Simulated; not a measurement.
**NbB2: stable or not**

It was relaxed at this level from a cell as deposited in COD.

The calculation used an electronic-structure code, DFT PBE, scalar-relativistic, plane waves, PAW. Settings of the last relaxation (3-atom cell): 420 eV, 18×18×14 k points, Gaussian smearing of 0.10 eV, no spin polarisation.

```xyz
3
Lattice="3.1088 0.0000 0.0000 -1.5544 2.6923 0.0000 0.0000 0.0000 3.3273" Properties=species:S:1:pos:R:3 pbc="T T T"
Nb    0.0000    0.0000    0.0000
B     0.0000    1.7949    1.6637
B     1.5544    0.8974    1.6637
```

The zero of energy is the elements' standard structures at the same level; no fitted shifts are applied.

Problem. These tests were run: energy against the elements; phonons on a 3×3×2 q mesh; elastic tensor. What do they show?

Solution.

```tsv
test	result
energy against the elements	−0.73 eV/atom
phonons on a 3×3×2 q mesh	no imaginary mode on the mesh
elastic tensor	least eigenvalue 219 GPa
```

It fails none of these tests. Competing phases weren't compared here.

The run for the phonons used an 18×18×14 k mesh and Fermi–Dirac smearing of 0.15 eV. The run for the elastic tensor used an 18×18×14 k mesh and Fermi–Dirac smearing of 0.15 eV.

Time and hardware: 6 of the runs behind this needed 0.47 s to 7.8 min of wall time each (median 7.9 s), on one thread of Intel Xeon 6975P-C (Granite Rapids). For example: PBE single point (2 runs, 3 atoms), 0.47 to 1.5 s each; PBE phonon run, 7.8 min. Each time covers all that its run computed. The hosts were shared, so the times are rough. The program was a development build.
